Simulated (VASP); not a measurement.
Crystal: Ti3AlC.

```
Ti Al C
1.0
     4.16994    0.00000    0.00000
     0.00000    4.16994    0.00000
     0.00000    0.00000    4.16994
Ti Al C
3 1 1
Direct
  0.00000 0.50000 0.50000
  0.50000 0.00000 0.50000
  0.50000 0.50000 0.00000
  0.00000 0.00000 0.00000
  0.50000 0.50000 0.50000
```

The cell comes from a database or a generator and needn't be the stable form of this composition.

| Quantity | Value |
| --- | --- |
| Program | VASP 6.6.1 |
| Task | relaxation of cell and atoms |
| Functional | BLYP |
| Potentials or basis | VASP PAW PBE potentials, release 64 (Ti_sv, Al, C) |
| Cutoff | 600 eV |
| k mesh | 5 × 5 × 5 |
| Occupations | fermi-dirac, width 0.05 eV |
| Spin | no spin polarisation |

At the start: pressure 5.7 GPa; volume 14.50 Å³/atom.

Question: How do energy, volume and symmetry change on relaxing?

Answer: Over 4 steps the energy falls by 9.5 meV/atom and the volume is 15.05 Å³/atom (+3.8 %); space group Pm-3m (No. 221, to 0.05 Å).

Step by step:
```csv
step,energy change (eV),largest force (eV/Å),pressure (GPa),volume (Å³)
1,0.0000,0.0000,5.65,72.51
2,-0.0073,0.0000,-4.61,78.01
3,-0.0475,0.0000,-0.06,75.31
4,-0.0475,0.0000,0.05,75.25
```

Final structure:
```
CELL_PARAMETERS angstrom
4.22184 0.00000 0.00000
0.00000 4.22184 0.00000
0.00000 0.00000 4.22184
ATOMIC_POSITIONS crystal
Ti 0.00000 0.50000 0.50000
Ti 0.50000 0.00000 0.50000
Ti 0.50000 0.50000 0.00000
Al 0.00000 0.00000 0.00000
C 0.50000 0.50000 0.50000
```

Caveat: the PAW data sets were made with another functional, which shifts forces and pressure a little.

The BLYP cell relaxation behind this (5 atoms in its input) took 2.6 min of wall time on one MPI rank of Intel Xeon Platinum 8488C (Sapphire Rapids). Command: `mpirun -np 1 vasp_std > vasp.out`. The host was shared with other jobs, which can slow a run.
